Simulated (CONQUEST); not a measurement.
The system is Re2C.

```
Re C
1.0
     2.85577    0.00000    0.00000
     0.00000    4.94635    0.00000
     0.00000    0.00000    9.86286
Re C
8 4
Direct
  0.00000 0.66667 0.10835
  0.50000 0.16667 0.10835
  0.00000 0.33333 0.60835
  0.50000 0.83333 0.60835
  0.00000 0.33333 0.89165
  0.50000 0.83333 0.89165
  0.00000 0.66667 0.39165
  0.50000 0.16667 0.39165
  0.00000 0.33333 0.25000
  0.50000 0.83333 0.25000
  0.00000 0.66667 0.75000
  0.50000 0.16667 0.75000
```

The cell is a database's computed one.

```yaml
Program: CONQUEST 1.3
Task: single point
Functional: PBE
Potentials_or_basis: PseudoDojo NC PBE, DZP, grid cutoff 120 Ha
k_mesh: 9 × 6 × 3
Occupations: fermi-dirac, width 0.05 eV
Spin: no spin polarisation
```

On this cell: pressure 8.6 GPa; largest force 0.083 eV/Å; band gap on the k mesh none (metal or under the smearing width).

The same run follows on a disturbed copy (atoms moved at random, drawn with an rms of 0.05 Å):

```xyz
12
Lattice="2.8558 0.0000 0.0000 0.0000 4.9463 0.0000 0.0000 0.0000 9.8629" Properties=species:S:1:pos:R:3 pbc="T T T"
Re    0.0398    3.3008    1.0463
Re    1.4677    0.8276    1.0463
Re    1.3855    4.0837    6.0330
Re    2.8134    1.6105    6.0330
Re    1.3963    4.1167    8.7656
Re    2.8242    1.6436    8.7656
Re    0.0099    3.2894    3.8660
Re    1.4378    0.8162    3.8660
C     1.4244    4.0990    2.4383
C     2.8523    1.6258    2.4383
C     1.3658    0.8211    7.3630
C     2.7937    3.2943    7.3630
```

**Question.** What changes?

**Answer.** The energy (extrapolated to zero smearing) moves by +18.8 meV/atom; pressure 9.2 GPa; largest force 1.921 eV/Å; band gap on the k mesh none (metal or under the smearing width).

Forces in eV/Å, atoms in the order of the input:
```
Re  -0.808 -0.316  0.011
Re  -0.808 -0.316  0.011
Re   0.137  0.569 -1.830
Re   0.137  0.569 -1.830
Re   0.222  0.089  0.907
Re   0.222  0.089  0.907
Re  -0.390 -0.301 -0.170
Re  -0.390 -0.301 -0.170
C    0.466  0.339  0.418
C    0.466  0.339  0.418
C    0.370 -0.377  0.678
C    0.370 -0.377  0.678
```

Stress tensor (GPa, compression positive):
```
 8.56  0.46  0.18
 0.46  7.00 -0.06
 0.18 -0.06 12.07
```

Caveats: the box holds several primitive cells, so bands are folded and the points are those of the box's own zone; the basis of atomic orbitals isn't converged, which shifts pressures, moduli and gaps.

Of two timed runs behind this (PBE single point), the shorter took 5.2 min of wall time and the longer 13 min, on one thread of Intel Xeon Platinum 8488C (Sapphire Rapids). Launch command: `OMP_NUM_THREADS=1 Conquest`. The hosts were shared, so the times are rough.
